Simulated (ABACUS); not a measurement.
The system is TaRu.

```
Ta Ru
1.0
     3.05300    0.00000    0.00000
     0.00000    3.05300    0.00000
     0.00000    0.00000    3.38900
Ta Ru
1 1
Direct
  0.50000 0.50000 0.50000
  0.00000 0.00000 0.00000
```

Base run:

* Program: ABACUS 3.10.1
* Functional: PBE
* Potentials or basis: PseudoDojo NC SR 0.4.1 PBE standard
* Cutoff: 1143 eV
* Density cutoff: 4572 eV
* Basis: plane waves
* k mesh: 9 × 9 × 8
* Occupations: fermi-dirac, width 0.05 eV
* Spin: no spin polarisation

Its results: band gap on the k mesh none (metal or under the smearing width); pressure 3.4 GPa.

Task: The run is repeated on the same cell with these changes: cutoff from 1143 eV to 1361 eV; density cutoff from 4572 eV to 5442 eV; basis from plane waves to DZP LCAO (the cutoffs set its grid). What comes out?

Result: Band gap on the k mesh none (metal or under the smearing width); pressure 4.1 GPa.

Caveats: the atomic orbitals were generated for these runs and aren't a published set (some runs); the basis of atomic orbitals isn't converged, which shifts pressures, moduli and gaps (some runs).

Of two timed runs behind this (PBE single point; inputs of 2 atoms), the shorter needed 7.2 s of wall time and the longer 19 s, on 4 MPI ranks of Intel Xeon 6975P-C (Granite Rapids) or Intel Xeon Platinum 8488C (Sapphire Rapids). Launch command: `OMP_NUM_THREADS=1 mpirun -np 4 abacus > log`. The hosts were shared, so the times are rough.
